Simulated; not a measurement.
# NiTe: energies, forces and stress near the listed structure, part 2 of 2

Aim: see how energy, forces, stress and gap of NiTe answer to further strains and shifts, swapped elements, distortions that keep the symmetry, other functionals. Nothing is relaxed unless a step says so.

DFT r2SCAN, scalar-relativistic, plane waves, PAW. Earlier steps stand in the parts before.

## Step 4: Functional and cell changed: LDA

What differs from the listed cell: strain xx, yy, zz, yz, xz, xy = +1.8, +1.8, +1.8, +0.0, +0.0, +0.0 %.

The input, input.yaml:

```yaml
crystal:
  lattice:
    - [4.0298076875, 0.0, 0.0]
    - [-2.0149038437, 3.4899158297, 0.0]
    - [0.0, 0.0, 5.4525136]
  atoms:
    - { symbol: Ni, position: [0.0, 0.0, 0.0] }
    - { symbol: Ni, position: [0.0, 0.0, 0.5] }
    - { symbol: Te, position: [0.3333333333, 0.6666666667, 0.25] }
    - { symbol: Te, position: [0.6666666667, 0.3333333333, 0.75] }
basis:
  ecutwfc: 420
kpoints:
  mp_grid: { grid: [12, 12, 8] }
hamiltonian:
  xc: lda
scf:
  occupations: { method: gaussian, width: 0.1 }
output:
  forces: true
  stress: true
  eigenvalues: true
```

Launch:

```console
$ dft run input.yaml --threads 1 --pin off --max-ram 2560MiB --backend cpu --events-out ev --progress --plain --runs-dir out
```

Standard output:

```text
Warning: RAYON_NUM_THREADS=1 ignored (pool sized by the plan → 1); use --threads N
[... 4 set-up lines as earlier in the session ...]
Functional definition: SPW92
  exchange = slater_x
  correlation = pw_c
Crystal: 4 atoms, lattice volume = 76.682 Å³
Basis set: ecut = 420 eV, 1507 PW (Γ)
Bands: 41, of which v1, the nominal top of the filled ones, is band 34 counted from 1 (33 counted from 0)
[... 1 set-up line as earlier in the session ...]
Space group: P63/mmc (ITA 194), of the structure as read, at distance tolerance 4.2e-5 Å
k-points: 95 of 1152
[... 3 set-up lines as earlier in the session ...]
PAW frozen core: Ni, regenerated for the run's functional, and the local potential with it (the file was generated under x = pbe(κ = 0.804, μ = 0.2195149727645171), c = pbe(β = 0.06672455060314922))
PAW frozen core: Te, regenerated for the run's functional, and the local potential with it (the file was generated under x = pbe(κ = 0.804, μ = 0.2195149727645171), c = pbe(β = 0.06672455060314922))
[... 4 set-up lines as earlier in the session ...]
Functional: x = slater, c = lda
SCF iter   1: F=—  HF=-25201.797247 eV  |F-HF|=—  |Δ(HF+E_count)|=         —  Δρ=1.38e-2  dr2=6.63e-2  ethr=1.77e-3  ⟨swp⟩=6.5  Hψ=15305  notcnv=0  defer=18
preconditioner: auto → LDOS  [metal: Δε(μ)=0.012 eV  Ē_g=7.725 eV  σ=0.100 eV  W_gap=0.07  n_scr=22 (ndim 8)  ℏωp=24.0 eV  f_vac=0.014  D(μ)=3.17/eV (n_scr^D=22)  β→1.0]
SCF iter   2: F=—  HF=-25201.801420 eV  |F-HF|=—  |Δ(HF+E_count)|=   4.17e-3  Δρ=1.31e-2  dr2=6.60e-2  ethr=9.75e-5  ⟨swp⟩=2.0  Hψ=8362  notcnv=0  defer=186
SCF iter   3: F=—  HF=-25201.787093 eV  |F-HF|=—  |Δ(HF+E_count)|=   1.43e-2  Δρ=6.55e-3  dr2=2.16e-2  ethr=9.70e-5  ⟨swp⟩=2.0  Hψ=7219  notcnv=0  defer=186
SCF iter   4: F=—  HF=-25201.785549 eV  |F-HF|=—  |Δ(HF+E_count)|=   1.54e-3  Δρ=3.94e-3  dr2=7.43e-3  ethr=3.17e-5  ⟨swp⟩=1.0  Hψ=3707  notcnv=0  defer=186
SCF iter   5: F=—  HF=-25201.784543 eV  |F-HF|=—  |Δ(HF+E_count)|=   1.01e-3  Δρ=7.00e-4  dr2=2.68e-4  ethr=1.09e-5  ⟨swp⟩=2.0  Hψ=4358  notcnv=0  defer=186
SCF iter   6: F=—  HF=-25201.784505 eV  |F-HF|=—  |Δ(HF+E_count)|=   3.81e-5  Δρ=4.66e-5  dr2=5.70e-7  ethr=3.94e-7  ⟨swp⟩=2.0  Hψ=4562  notcnv=0  defer=186
SCF iter   7: F=—  HF=-25201.784513 eV  |F-HF|=—  |Δ(HF+E_count)|=   7.99e-6  Δρ=1.65e-5  dr2=1.18e-7  ethr=1.47e-10  ⟨swp⟩=9.7  Hψ=20551  notcnv=0
SCF iter   8: F=-25201.784513 eV  HF=-25201.784513 eV  |F-HF|=2.07e-10  |Δ(HF+E_count)|=   1.12e-8  Δρ=2.11e-6  dr2=1.29e-9  ethr=1.47e-10  ⟨swp⟩=4.0  Hψ=13177  notcnv=0
SCF 1 converged in 8 iterations: F = -25201.784513 eV  dr2 = 1.29e-9
SCF converged after 8 iterations
Free energy (F): -25201.784513 eV
Harris-Foulkes:  -25201.784513 eV  (|F-HF|=2.07e-10)
Internal energy: -25201.768911 eV  (E = F + TS)
E sigma→0 (E₀):  -25201.776712 eV
Entropy (-TS):   -0.015602 eV (-3.901 meV/atom)
Fermi energy:    13.526888 eV
--- Per-component energies (eV) ---
  E_band       = -1111.589516
  E_kinetic    = 934.101307
  E_local      = -10565.703867  (includes V_loc(G=0)·N_el)
  E_nonlocal   = 682.628286
  E_hartree    = 5053.344177
  E_xc         = -415.798282
  E_vxc        = -427.381519  (∫ρ·V_xc dr)
  E_paw        = -12160.319636  (= ΣΔE_a)
  E_vpaw       = -1841.919890  (= ΣTr[D̂ρ^β])
  E_aug_tail   = 0.000462  (compensation charges beyond the density's cutoff)
  E_ewald      = -8732.246921
  E_core_change = 2.225563  (= ΣΔE_core)
  E_smearing   = -0.015602  (= −TS)
  E_closure    = 0.000000  (closes the sum)
  Σ components = -25201.784513   (vs F -25201.784513, Δ=0.00e0)
--- Forces (eV/Å), atoms counted from 1 ---
  atom   1  Ni     0.00000000    -0.00000000    -0.00000000
  atom   2  Ni     0.00000000    -0.00000000     0.00000000
  atom   3  Te    -0.00000000    -0.00000000     0.00000000
  atom   4  Te     0.00000000     0.00000000     0.00000000
  max |Σ_I F_I| component: 1.16e-18 eV/Å
--- Stress (GPa, compression-positive) ---
       -9.653014      -0.000000       0.000000
       -0.000000      -9.653014       0.000000
        0.000000       0.000000     -11.879233
  P = ⅓ Tr σ = -10.3951 GPa (-103.951 kbar)
--- Band table (eV; the first three rows and the last of 95) ---
  k-point 0: bands = ["-88.6259", "-88.6226", "-49.4971", "-49.4971", "-49.4932", "-49.4932", "-49.4570", "-49.4132", "-23.8494", "-23.8494", "-23.8437", "-23.8418", "-23.8339", "-23.8339", "-23.8323", "-23.8323", "-23.8320", "-23.8320", "-0.3571", "2.4636", "6.9715", "9.5061", "9.5061", "10.8489", "11.3846", "11.3846", "11.6539", "11.6539", "12.3519", "12.3519", "12.5997", "12.5997", "13.3228", "14.6697", "14.8295", "14.8295", "15.8127", "16.6128", "18.7776", "18.7776", "20.7922"]
  k-point 1: bands = ["-88.6258", "-88.6227", "-49.4969", "-49.4969", "-49.4933", "-49.4933", "-49.4554", "-49.4148", "-23.8490", "-23.8490", "-23.8436", "-23.8419", "-23.8355", "-23.8355", "-23.8318", "-23.8318", "-23.8312", "-23.8312", "-0.2894", "2.2585", "7.2756", "9.5551", "9.5551", "10.8886", "11.4124", "11.4124", "11.4524", "11.4524", "12.2140", "12.2140", "12.9189", "12.9189", "13.2008", "14.1749", "14.8021", "14.8021", "15.9746", "16.9295", "18.7023", "18.7023", "20.3733"]
  k-point 2: bands = ["-88.6254", "-88.6231", "-49.4965", "-49.4965", "-49.4937", "-49.4937", "-49.4506", "-49.4196", "-23.8479", "-23.8479", "-23.8434", "-23.8421", "-23.8382", "-23.8382", "-23.8313", "-23.8313", "-23.8302", "-23.8302", "-0.0883", "1.7750", "8.0485", "9.6999", "9.6999", "10.9691", "11.0490", "11.0490", "11.4926", "11.4926", "12.0768", "12.0768", "12.9024", "13.2227", "13.3985", "13.3985", "14.7117", "14.7117", "16.3987", "17.3963", "18.5686", "18.5686", "19.6712"]
  k-point 94: bands = ["-88.6242", "-88.6242", "-49.4954", "-49.4954", "-49.4953", "-49.4953", "-49.4351", "-49.4351", "-23.8476", "-23.8476", "-23.8428", "-23.8428", "-23.8353", "-23.8353", "-23.8298", "-23.8298", "-23.8298", "-23.8298", "1.8878", "1.8878", "7.7816", "7.7816", "8.0537", "8.0537", "10.6329", "10.6329", "11.7962", "11.7962", "11.8650", "11.8650", "12.1767", "12.1767", "12.3538", "12.3538", "15.4501", "15.4501", "18.8983", "18.8983", "19.0980", "19.0980", "21.0364"]
```

It took 18 s on 1 thread of an x86-64 CPU, shared host; peak memory 0.61 GiB.

## Step 5: A change within the space group

What differs from the listed cell: strain xx, yy, zz, yz, xz, xy = +2.7, +2.7, -3.3, +0.0, +0.0, +0.0 %.

input.yaml: that of step 4 with these lines changed.

```diff
@@ -2,5 +2,5 @@
   lattice:
-    - [4.0298076875, 0.0, 0.0]
-    - [-2.0149038437, 3.4899158297, 0.0]
-    - [0.0, 0.0, 5.4525136]
+    - [4.0623342185, 0.0, 0.0]
+    - [-2.0311671093, 3.5180846319, 0.0]
+    - [0.0, 0.0, 5.17528348]
   atoms:
@@ -11,3 +11,3 @@
 basis:
-  ecutwfc: 420
+  ecutwfc: 500
 kpoints:
@@ -15,3 +15,3 @@
 hamiltonian:
-  xc: lda
+  xc: r2scan
 scf:
```

Launch:

```console
$ dft run input.yaml --threads 1 --pin off --max-ram 2560MiB --backend cpu --events-out ev --progress --plain --runs-dir out
```

Standard output:

```text
Warning: RAYON_NUM_THREADS=1 ignored (pool sized by the plan → 1); use --threads N
[... 10 set-up lines as earlier in the session ...]
Crystal: 4 atoms, lattice volume = 73.963 Å³
Basis set: ecut = 500 eV, 1861 PW (Γ), exchange–correlation on 120×120×160 points (64 copies of the dense FFT grid, shifted against one another)
Bands: 41, of which v1, the nominal top of the filled ones, is band 34 counted from 1 (33 counted from 0)
[... 2 set-up lines as earlier in the session ...]
k-points: 95 of 1152
[... 10 set-up lines as earlier in the session ...]
SCF iter   1: F=—  HF=-25680.676533 eV  |F-HF|=—  |Δ(HF+E_count)|=         —  Δρ=2.71e-2  dr2=4.43e-1  dr2_τ=9.46e-2  ethr=1.77e-3  ⟨swp⟩=6.2  Hψ=15055  notcnv=0  defer=31
preconditioner: auto → LDOS  [metal: Δε(μ)=0.023 eV  Ē_g=8.444 eV  σ=0.100 eV  W_gap=0.13  n_scr=22 (ndim 8)  ℏωp=24.4 eV  f_vac=0.015  D(μ)=2.52/eV (n_scr^D=22)  β→1.0]
SCF iter   2: F=—  HF=-25680.797961 eV  |F-HF|=—  |Δ(HF+E_count)|=   1.21e-1  Δρ=5.17e-3  dr2=7.64e-3  dr2_τ=8.77e-4  ethr=6.51e-4  ⟨swp⟩=2.4  Hψ=6699  notcnv=0  defer=190
SCF iter   3: F=—  HF=-25680.809535 eV  |F-HF|=—  |Δ(HF+E_count)|=   1.16e-2  Δρ=1.12e-2  dr2=5.85e-2  dr2_τ=1.35e-4  ethr=1.12e-5  ⟨swp⟩=2.3  Hψ=7446  notcnv=0  defer=190
SCF iter   4: F=—  HF=-25680.801159 eV  |F-HF|=—  |Δ(HF+E_count)|=   8.38e-3  Δρ=8.77e-4  dr2=2.79e-4  dr2_τ=2.00e-6  ethr=1.12e-5  ⟨swp⟩=2.0  Hψ=7376  notcnv=0  defer=190
SCF iter   5: F=—  HF=-25680.801164 eV  |F-HF|=—  |Δ(HF+E_count)|=   5.74e-6  Δρ=1.53e-4  dr2=2.86e-5  dr2_τ=3.14e-7  ethr=4.10e-7  ⟨swp⟩=2.9  Hψ=7723  notcnv=0  defer=190
SCF iter   6: F=—  HF=-25680.801160 eV  |F-HF|=—  |Δ(HF+E_count)|=   3.91e-6  Δρ=2.91e-5  dr2=2.98e-7  dr2_τ=4.88e-9  ethr=4.20e-8  ⟨swp⟩=2.0  Hψ=5779  notcnv=0  defer=190
SCF iter   7: F=-25680.801160 eV  HF=-25680.801160 eV  |F-HF|=1.38e-8  |Δ(HF+E_count)|=   4.44e-8  Δρ=8.49e-6  dr2=4.18e-8  dr2_τ=3.63e-10  ethr=1.47e-10  ⟨swp⟩=10.6  Hψ=21240  notcnv=0
SCF 1 converged in 7 iterations: F = -25680.801160 eV  dr2 = 4.18e-8
SCF converged after 7 iterations
Free energy (F): -25680.801160 eV
Harris-Foulkes:  -25680.801160 eV  (|F-HF|=1.38e-8)
Internal energy: -25680.787524 eV  (E = F + TS)
E sigma→0 (E₀):  -25680.794342 eV
Entropy (-TS):   -0.013637 eV (-3.409 meV/atom)
Fermi energy:    14.555508 eV
--- Per-component energies (eV) ---
  E_band       = -1126.785467
  E_kinetic    = 931.678110
  E_local      = -10440.220497  (includes V_loc(G=0)·N_el)
  E_nonlocal   = 677.210592
  E_hartree    = 5031.836940
  E_xc         = -387.107885
  E_vxc        = -455.752698  (∫ρ·V_xc dr)
  E_paw        = -12677.633179  (= ΣΔE_a)
  E_vpaw       = -1933.878892  (= ΣTr[D̂ρ^β])
  E_aug_tail   = 0.000376  (compensation charges beyond the density's cutoff)
  E_vtau       = 30.490986  (kinetic-family band-sum trace: ∫τ·v_τ [+ j·A + Jᵃ·Aᵃ] dr)
  E_ewald      = -8816.521553
  E_core_change = -0.030426  (= ΣΔE_core)
  E_smearing   = -0.013637  (= −TS)
  E_closure    = -0.000000  (closes the sum)
  Σ components = -25680.801160   (vs F -25680.801160, Δ=0.00e0)
--- Forces (eV/Å), atoms counted from 1 ---
  atom   1  Ni     0.00000000     0.00000000     0.00000000
  atom   2  Ni     0.00000000     0.00000000    -0.00000000
  atom   3  Te     0.00000000    -0.00000000     0.00000000
  atom   4  Te    -0.00000000     0.00000000     0.00000000
  max |Σ_I F_I| component: 2.31e-18 eV/Å
--- Stress (GPa, compression-positive) ---
       -2.875633       0.000000       0.000000
        0.000000      -2.875633       0.000000
        0.000000       0.000000       1.101900
  P = ⅓ Tr σ = -1.5498 GPa (-15.498 kbar)
--- Band table (eV; the first three rows and the last of 95) ---
  k-point 0: bands = ["-92.1619", "-92.1550", "-51.1463", "-51.1463", "-51.1387", "-51.1387", "-51.0856", "-51.0059", "-24.0515", "-24.0515", "-24.0424", "-24.0369", "-24.0291", "-24.0291", "-24.0287", "-24.0287", "-24.0272", "-24.0272", "-0.2500", "3.3238", "7.5400", "9.9345", "9.9345", "11.4711", "12.0215", "12.0215", "12.5172", "12.5172", "13.1989", "13.1989", "13.3500", "13.3500", "14.4466", "15.7163", "15.7163", "15.9399", "16.7297", "18.0979", "19.9625", "19.9625", "22.1594"]
  k-point 1: bands = ["-92.1616", "-92.1553", "-51.1460", "-51.1460", "-51.1390", "-51.1390", "-51.0826", "-51.0089", "-24.0511", "-24.0511", "-24.0422", "-24.0371", "-24.0318", "-24.0318", "-24.0282", "-24.0282", "-24.0254", "-24.0254", "-0.1685", "3.0332", "7.9316", "9.9930", "9.9930", "11.5274", "12.0558", "12.0558", "12.2526", "12.2526", "13.0229", "13.0229", "13.7587", "13.7587", "14.2900", "15.4734", "15.6975", "15.6975", "16.9386", "18.3367", "19.8186", "19.8186", "21.6299"]
  k-point 2: bands = ["-92.1609", "-92.1560", "-51.1452", "-51.1452", "-51.1399", "-51.1399", "-51.0740", "-51.0176", "-24.0496", "-24.0496", "-24.0415", "-24.0377", "-24.0359", "-24.0359", "-24.0271", "-24.0271", "-24.0240", "-24.0240", "0.0742", "2.3864", "8.8700", "10.1660", "10.1660", "11.6657", "11.7622", "11.7622", "12.1550", "12.1550", "12.8711", "12.8711", "13.9230", "14.3045", "14.3045", "14.5015", "15.6305", "15.6305", "17.4701", "18.7061", "19.5655", "19.5655", "20.7761"]
  k-point 94: bands = ["-92.1584", "-92.1584", "-51.1427", "-51.1427", "-51.1427", "-51.1427", "-51.0458", "-51.0458", "-24.0469", "-24.0469", "-24.0410", "-24.0410", "-24.0306", "-24.0306", "-24.0265", "-24.0265", "-24.0261", "-24.0261", "2.3043", "2.3043", "8.1171", "8.1171", "8.5650", "8.5650", "11.5338", "11.5338", "12.5734", "12.5734", "12.6104", "12.6104", "13.1270", "13.1270", "13.1573", "13.1573", "16.8216", "16.8216", "20.6882", "20.6882", "20.8039", "20.8039", "22.6906"]
```

Wall time 37 s (1 thread of an x86-64 CPU, shared host); peak memory 0.81 GiB.

## Step 6: One element swapped, cell strained: Ni → Mn, first probe

Against the listed cell: Mn takes all sites of Ni, and lengths are scaled by 1.034 as a first guess of the size; strain xx, yy, zz, yz, xz, xy = +1.3, +1.3, -0.2, +0.0, +0.0, +0.0 %.

The input, input.yaml:

```yaml
crystal:
  lattice:
    - [4.1453158083, 0.0, 0.0]
    - [-2.0726579041, 3.5899487967, 0.0]
    - [0.0, 0.0, 5.5257326153]
  atoms:
    - { symbol: Mn, position: [0.0, 0.0, 0.0], spin: 4.0 }
    - { symbol: Mn, position: [0.0, 0.0, 0.5], spin: 4.0 }
    - { symbol: Te, position: [0.3333333333, 0.6666666667, 0.25] }
    - { symbol: Te, position: [0.6666666667, 0.3333333333, 0.75] }
basis:
  ecutwfc: 500
kpoints:
  mp_grid: { grid: [6, 6, 4] }
hamiltonian:
  xc: r2scan
scf:
  occupations: { method: gaussian, width: 0.1 }
  lower_state_search: "off"
output:
  forces: true
  stress: true
  eigenvalues: true
  populations: true
magnetization:
  spin_polarized: true
```

Launch:

```console
$ dft run input.yaml --threads 1 --pin off --max-ram 2560MiB --backend cpu --events-out ev --progress --plain --runs-dir out
```

Standard output:

```text
Warning: RAYON_NUM_THREADS=1 ignored (pool sized by the plan → 1); use --threads N
[... 2 set-up lines as earlier in the session ...]
Pseudopotential: Mn, paw, valence charge 15, recommended cutoff 500 eV (meta_gga), Mn.paw
[... 7 set-up lines as earlier in the session ...]
Crystal: 4 atoms, lattice volume = 82.231 Å³
Basis set: ecut = 500 eV, 2091 PW (Γ), exchange–correlation on 128×128×180 points (64 copies of the dense FFT grid, shifted against one another)
Bands: 42, of which v1, the nominal top of the filled ones, is band 31 counted from 1 (30 counted from 0)
[... 1 set-up line as earlier in the session ...]
Space group: P63/mmc (ITA 194), of the structure as read, at distance tolerance 4.3e-5 Å
Magnetic group: BNS 194.263 (UNI 1493), of the structure as read, at distance tolerance 4.3e-5 Å
k-points: 21 of 144
Non-local potential: Mn, projectors of the file, l = 0: 3, l = 1: 2, l = 2: 3, l = 3: 1
[... 2 set-up lines as earlier in the session ...]
PAW frozen core: Mn, regenerated for the run's functional (the file was generated under x = pbe(κ = 0.804, μ = 0.2195149727645171), c = pbe(β = 0.06672455060314922))
[... 1 set-up line as earlier in the session ...]
PAW one-centre angular grid: Mn, 590 points (default); XC on 160 Gauss nodes
[... 1 set-up line as earlier in the session ...]
Initial density: superposition of atomic densities (chi_scale 0.1, normalization cell)
Starting moments: Σ|m| = 8 μB on 2 of 4 sites
[... 2 set-up lines as earlier in the session ...]
SCF iter   1: F=-21795.018229 eV  HF=-21799.087590 eV  |F-HF|=4.07e0  |Δ(HF+E_count)|=         —  Δρ=3.70e-2 (↑3.70e-2 ↓3.59e-2)  dr2=5.16e0  dr2_τ=3.27e-2  dr2_m=5.98e-2  M=7.394 μB ∫|m|=7.646 μB  β_m=0.30  ethr=3.10e-3  ⟨swp⟩=6.8  Hψ=6961  notcnv=0  defer=7
preconditioner: auto → Kerker (q_TF=auto, 2.603 Å⁻¹)  [metal: Δε(μ)=0.048 eV  Ē_g=8.962 eV  σ=0.100 eV  W_gap=0.25  n_scr=22 (ndim 8)  ℏωp=20.9 eV  f_vac=0.000  D(μ)=3.75/eV (n_scr^D=34)]
spin=Collinear: Kerker preconditioning applied to the charge; magnetization (m = ρ↑ − ρ↓) channel mixes plain (no charge-response kernel on spin).
SCF iter   2: F=-21798.450605 eV  HF=-21798.675757 eV  |F-HF|=2.25e-1  |Δ(HF+E_count)|=   4.12e-1  Δρ=1.57e-2 (↑1.57e-2 ↓1.30e-2)  dr2=6.54e-1  dr2_τ=4.84e-3  dr2_m=6.43e-2  M=7.938 μB ∫|m|=8.051 μB  β_m=1.20  ethr=3.10e-3  ⟨swp⟩=2.5  Hψ=2939  notcnv=0  defer=144
Mixer restart at iter 2: flushing history
spin-set hold released at iteration 2 (the charge has settled, or the pull on large starting moments outlasts its swing): the magnetisation degrees of freedom join the quasi-Newton model from the next iteration; the mixer history was flushed
SCF iter   3: F=-21798.702887 eV  HF=-21798.748758 eV  |F-HF|=4.59e-2  |Δ(HF+E_count)|=   7.30e-2  Δρ=8.22e-3 (↑8.20e-3 ↓8.22e-3)  dr2=3.06e-1  dr2_τ=5.16e-4  dr2_m=3.24e-3  M=8.122 μB ∫|m|=8.232 μB  β_m=1.20  ethr=1.06e-3  ⟨swp⟩=2.0  Hψ=2287  notcnv=0  defer=144  κ⁻¹=1.0e0(r=1)
SCF iter   4: F=-21798.794961 eV  HF=-21798.782916 eV  |F-HF|=1.20e-2  |Δ(HF+E_count)|=   3.42e-2  Δρ=5.53e-3 (↑5.53e-3 ↓5.12e-3)  dr2=1.20e-1  dr2_τ=3.15e-4  dr2_m=1.82e-3  M=8.322 μB ∫|m|=8.405 μB  β_m=1.20  ethr=4.93e-4  ⟨swp⟩=2.0  Hψ=2232  notcnv=0  defer=142  κ⁻¹=1.0e-1(r=2)
SCF iter   5: F=-21798.820693 eV  HF=-21798.810587 eV  |F-HF|=1.01e-2  |Δ(HF+E_count)|=   2.77e-2  Δρ=2.77e-3 (↑2.77e-3 ↓2.52e-3)  dr2=3.11e-2  dr2_τ=1.28e-4  dr2_m=4.10e-4  M=8.452 μB ∫|m|=8.516 μB  β_m=1.20  ethr=1.94e-4  ⟨swp⟩=2.0  Hψ=2552  notcnv=0  defer=142  κ⁻¹=3.2e-2(r=3)
SCF iter   6: F=-21798.821789 eV  HF=-21798.824058 eV  |F-HF|=2.27e-3  |Δ(HF+E_count)|=   1.35e-2  Δρ=1.78e-3 (↑1.70e-3 ↓1.78e-3)  dr2=1.24e-2  dr2_τ=6.14e-5  dr2_m=6.24e-5  M=8.480 μB ∫|m|=8.541 μB  β_m=1.20  ethr=5.02e-5  ⟨swp⟩=2.3  Hψ=3260  notcnv=0  defer=142  κ⁻¹=8.9e-3(r=4)
SCF iter   7: F=-21798.823547 eV  HF=-21798.822552 eV  |F-HF|=9.95e-4  |Δ(HF+E_count)|=   1.51e-3  Δρ=9.10e-4 (↑7.33e-4 ↓9.10e-4)  dr2=1.97e-3  dr2_τ=2.02e-5  dr2_m=1.73e-4  M=8.479 μB ∫|m|=8.543 μB  β_m=1.20  ethr=2.00e-5  ⟨swp⟩=2.0  Hψ=3253  notcnv=0  defer=142  κ⁻¹=1.8e-3(r=5)
SCF iter   8: F=-21798.824211 eV  HF=-21798.823312 eV  |F-HF|=8.99e-4  |Δ(HF+E_count)|=   7.60e-4  Δρ=5.74e-4 (↑4.16e-4 ↓5.74e-4)  dr2=5.27e-4  dr2_τ=6.43e-6  dr2_m=1.33e-5  M=8.475 μB ∫|m|=8.539 μB  β_m=1.20  ethr=3.17e-6  ⟨swp⟩=2.0  Hψ=2515  notcnv=0  defer=141  κ⁻¹=4.1e-4(r=6)
SCF iter   9: F=-21798.824228 eV  HF=-21798.823717 eV  |F-HF|=5.11e-4  |Δ(HF+E_count)|=   4.05e-4  Δρ=4.88e-4 (↑3.60e-4 ↓4.88e-4)  dr2=4.29e-4  dr2_τ=3.69e-6  dr2_m=1.04e-5  M=8.474 μB ∫|m|=8.538 μB  β_m=1.20  ethr=8.50e-7  ⟨swp⟩=1.1  Hψ=1817  notcnv=0  defer=139  κ⁻¹=6.4e-5(r=7)
SCF iter  10: F=-21798.824335 eV  HF=-21798.824300 eV  |F-HF|=3.43e-5  |Δ(HF+E_count)|=   5.84e-4  Δρ=1.81e-4 (↑1.48e-4 ↓1.81e-4)  dr2=6.15e-5  dr2_τ=3.84e-7  dr2_m=3.76e-6  M=8.471 μB ∫|m|=8.534 μB  β_m=1.20  ethr=6.92e-7  ⟨swp⟩=2.0  Hψ=3096  notcnv=0  defer=139  κ⁻¹=3.4e-5(r=8)
Error: SIGTERM received: cancelled by the caller after 10 completed SCF iterations
```

Wall time 18 s (1 thread of an x86-64 CPU, shared host).

It was stopped at the time limit.

## Step 7: Results

What follows sums up all 2 parts.

| step | case | energy (meV/atom) | pressure (GPa) | largest force (eV/Å) | gap on the mesh (eV) |
| --- | --- | --- | --- | --- | --- |
|  | listed cell, run earlier | 0 | 0.8 | 0.00 | 0.00 |
| 2 | another functional, on a distorted cell: PBE | n/a | 7.6 | 0.00 | 0.00 |
| 3 | a distortion that keeps the symmetry | +39.7 | 6.9 | 0.00 | 0.00 |
| 4 | functional and cell changed: LDA | n/a | -10.4 | 0.00 | 0.00 |
| 5 | a change within the space group | +5.6 | -1.5 | 0.00 | 0.00 |

Energies are counted from the listed cell, with the smearing taken to zero. Other atoms or functionals have another zero of energy (n/a). A gap of 0.00 means none on the mesh at this level.

The listed cell carries 0.8 GPa and forces up to 0.00 eV/Å at this level, so it is close to this functional's equilibrium. No comparable point lies below the listed cell. The costliest is step 3, at 40 meV/atom. The distorted cells of the listed formula and level show no gap on the mesh. Spin-orbit coupling is left out for Te. The final runs have no spin polarisation, so no magnetic state was tried and one may lie lower.
